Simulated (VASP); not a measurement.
Write the native input for VASP 6.6.1 that does the following.

```yaml
Task: relaxation of the atoms
Functional: PW91
Potentials_or_basis: VASP PAW PBE potentials, release 54 (Os, Si)
Cutoff: 520 eV
k_mesh: 9 × 9 × 9
Occupations: tetrahedron
Spin: no spin polarisation
Further_INCAR_settings: ALGO = Normal; EDIFF = 1e-06; IBRION = 2; EDIFFG = -0.005; NSW = 40
```

The structure of SiOs lies in POSCAR:

```
SiOs
1.0
    2.9090590000      0.0094350000     -0.0357780000
    0.0094350000      2.9908520000     -0.0324530000
   -0.0357780000     -0.0324530000      2.9149870000
Os Si
1 1
Cartesian
    0.0000000000      0.0000000000      0.0000000000
    1.4413580000      1.4839170000      1.4233780000
```

The cell comes from a database or a generator and needn't be the stable form of this composition.

The cell isn't the ideal one: cell strained at random at fixed volume.

One way to write it, as run:

INCAR

```
PREC = Accurate ; ENCUT = 520
EDIFF = 1E-6 ; ISMEAR = -5
SIGMA = 0.05 ; LREAL = False
LASPH = True ; NELM = 60
ALGO = Normal ; ISIF = 2
LWAVE = False ; LCHARG = False
GGA = 91 ; IBRION = 2
NSW = 40 ; EDIFFG = -0.005
```

KPOINTS

```
Automatic mesh
0
Gamma
  9 9 9
```

Potentials or basis: VASP PAW PBE potentials, release 54 (Os, Si).

Launch:

```console
$ cat potpaw_PBE.54/Os/POTCAR potpaw_PBE.54/Si/POTCAR > POTCAR
$ mpirun -np 1 vasp_std > vasp.out
```

Results of the run:

```yaml
Pressure_after_relaxing: 10.3 GPa
Band_gap_on_the_k_mesh: none (metal or under the smearing width)
```

Caveat: the relaxation stopped at its first step, so nothing moved; the PAW data sets were made with another functional, which shifts forces and pressure a little; tetrahedron occupations give inexact forces and stress in metals.

Wall time 30 s on 1 thread of Intel(R) Xeon(R) Platinum 8488C (Sapphire Rapids), with other jobs on the host, peak memory 0.24 GiB.
